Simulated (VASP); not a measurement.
Write the native input for VASP 6.6.1 that does the following.

| Item | Value |
| --- | --- |
| Task | relaxation of the atoms |
| Functional | PBEsol |
| Potentials or basis | VASP PAW PBE potentials, release 64 (In_d, Sb) |
| Cutoff | 520 eV |
| k mesh | 6 × 8 × 1 |
| Occupations | methfessel-paxton, width 0.1 eV |
| Spin | no spin polarisation |
| Dipole correction | yes |
| Further INCAR settings | ALGO = Normal; EDIFF = 1e-06; IBRION = 2; EDIFFG = -0.015; NSW = 100 |

The structure of InSb lies in POSCAR:

```
InSb
1.0
    6.4782000000      0.0000000000      0.0000000000
    0.0000000000      4.5807791500      0.0000000000
    0.0000000000      0.0000000000     18.2903895750
In Sb
2 2
Direct
    0.5000000000      0.5000000000      0.4373881686
    0.0000000000      0.0000000000      0.5626118314
    0.7500000000      0.0000000000      0.4373881686
    0.2500000000      0.5000000000      0.5626118314
```

One way to write it, as run:

INCAR

```
SYSTEM = InSb
PREC = Accurate
ENCUT = 520
EDIFF = 1E-6
ISMEAR = 1
SIGMA = 0.1
LREAL = .False.
LASPH = .True.
NELM = 80
ALGO = Normal
ISIF = 2
LWAVE = .False.
LCHARG = .False.
LDIPOL = .True.
IDIPOL = 3
DIPOL = 0.5 0.5 0.500
GGA = PS
IBRION = 2
NSW = 100
EDIFFG = -0.015
```

KPOINTS

```
regular mesh
0
Gamma
  6 8 1
  0 0 0
```

Potentials or basis: VASP PAW PBE potentials, release 64 (In_d, Sb).

The run is started by

```bash
$ cat potpaw_PBE.64/In_d/POTCAR potpaw_PBE.64/Sb/POTCAR > POTCAR
$ mpirun -np 1 vasp_std > vasp.out
```

Results of the run:

```yaml
Energy_gained_by_relaxing: 215.9 meV/atom
Ionic_steps: 13
Largest_force_after_relaxing: 0.006 eV/Å
Band_gap_on_the_k_mesh: 1.02 eV, indirect (least direct gap 1.30 eV)
```

Caveat: the PAW data sets were made with another functional, which shifts forces and pressure a little; spin-orbit coupling is left out, which moves the levels of the heavy elements.

Wall time 30 min on 1 thread of AMD EPYC 9R45 96-Core Processor (Zen 5) (shared host), peak memory 0.7 GiB.
